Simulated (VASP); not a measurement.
The system is LiMnAs.

```
As Mn Li
1.0
     4.26300    0.00000    0.00000
     0.00000    4.26300    0.00000
     0.00000    0.00000    6.17900
As Mn Li
2 2 2
Direct
  0.50000 0.00000 0.24200
  0.00000 0.50000 0.75800
  0.50000 0.50000 0.00000
  0.00000 0.00000 0.00000
  0.50000 0.50000 0.50000
  0.00000 0.00000 0.50000
```

- Program: VASP 6.6.1
- Task: relaxation of cell and atoms
- Functional: PBE
- Potentials or basis: VASP PAW PBE potentials, release 64 (As, Mn_pv, Li_sv)
- Cutoff: 600 eV
- k mesh: 5 × 5 × 4
- Occupations: fermi-dirac, width 0.05 eV
- Spin: collinear spin, antiferromagnetic start
- Starting moments: [0.0, 0.0, 4.0, -4.0, 0.0, 0.0] μB
- Hubbard terms: Mn d U = 3 eV

At the start: pressure 1.5 GPa; volume 18.72 Å³/atom.

Where does the relaxation end?

Over 6 steps the energy falls by 3.0 meV/atom and the volume is 19.19 Å³/atom (+2.5 %); space group P4/nmm (No. 129, to 0.05 Å); moment 0.00 μB per cell.

Step by step:
```csv
step,energy change (eV),largest force (eV/Å),pressure (GPa),volume (Å³)
1,0.0000,0.2395,1.48,112.29
2,-0.0171,0.0383,0.06,115.12
3,-0.0172,0.0215,-0.06,115.38
4,-0.0176,0.0166,-0.04,115.30
5,-0.0177,0.0134,-0.03,115.25
6,-0.0178,0.0070,-0.01,115.15
```

Final structure:
```
As Mn Li
1.0
     4.31203    0.00000    0.00000
     0.00000    4.31203    0.00000
     0.00000    0.00000    6.19279
As Mn Li
2 2 2
Direct
  0.50000 0.00000 0.24461
  0.00000 0.50000 0.75539
  0.50000 0.50000 0.00000
  0.00000 0.00000 0.00000
  0.50000 0.50000 0.50000
  0.00000 0.00000 0.50000
```

Caveat: the cutoff is under 1.25 times the usual one of these potentials, so pressure, stress and relaxed cells hold a basis-set (Pulay) error; the U is typed as a test and isn't derived for this compound.

Cost: the PBE+U cell relaxation behind this (6 atoms in its input) took 6.8 min on one MPI rank of Intel Xeon Platinum 8488C (Sapphire Rapids). The command was `mpirun -np 1 vasp_std > vasp.out`. The host was shared with other jobs, which can slow a run.
